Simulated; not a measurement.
AlH3 (Cmmm) at 2 levels of theory

One geometry, relaxed with PBE; plane waves with PAW potentials, scalar-relativistic. No spin polarisation. Gaps are the least over mesh and band path; pressure is positive in compression, and isn't given for hybrids.

```
Al H
1.0
     1.71290   -5.28203    0.00000
     1.71290    5.28203    0.00000
     0.00000    0.00000    2.61015
Al H
1 3
Direct
  0.00000 0.00000 0.50000
  0.88926 0.11074 0.00000
  0.11074 0.88926 0.00000
  0.50000 0.50000 0.50000
```

```tsv
level	cutoff (eV)	k mesh	gap (eV)	pressure (GPa)
PBE	420	8×8×10	2.13	0.0
```

Question: What comes out on the same cell with HSE06?

Answer:
| level | cutoff (eV) | k mesh | gap (eV) | pressure (GPa) |
| --- | --- | --- | --- | --- |
| HSE06 | 420 | 6×6×8 | 3.26 | - |

The cell holds layers, chains or molecules and no dispersion correction was added, so their binding is poorly described.

Another cell of AlH3 relaxed alike, in R-3c, lies 27 meV/atom lower, so this cell isn't the stable form at this level.

The cell was found from a structure generator's guess, not taken from experiment.

Wall-clock times, where recorded: PBE cell relaxation (2 runs, 4 to 8 atoms), 6.6 to 11 s each; PBE single point (4 atoms), 41 s; HSE06 single point (4 atoms), 7.4 min. They ran on one thread of Arm Neoverse V2. Each time covers all that its run computed. The hosts were shared, and the program was a development build.
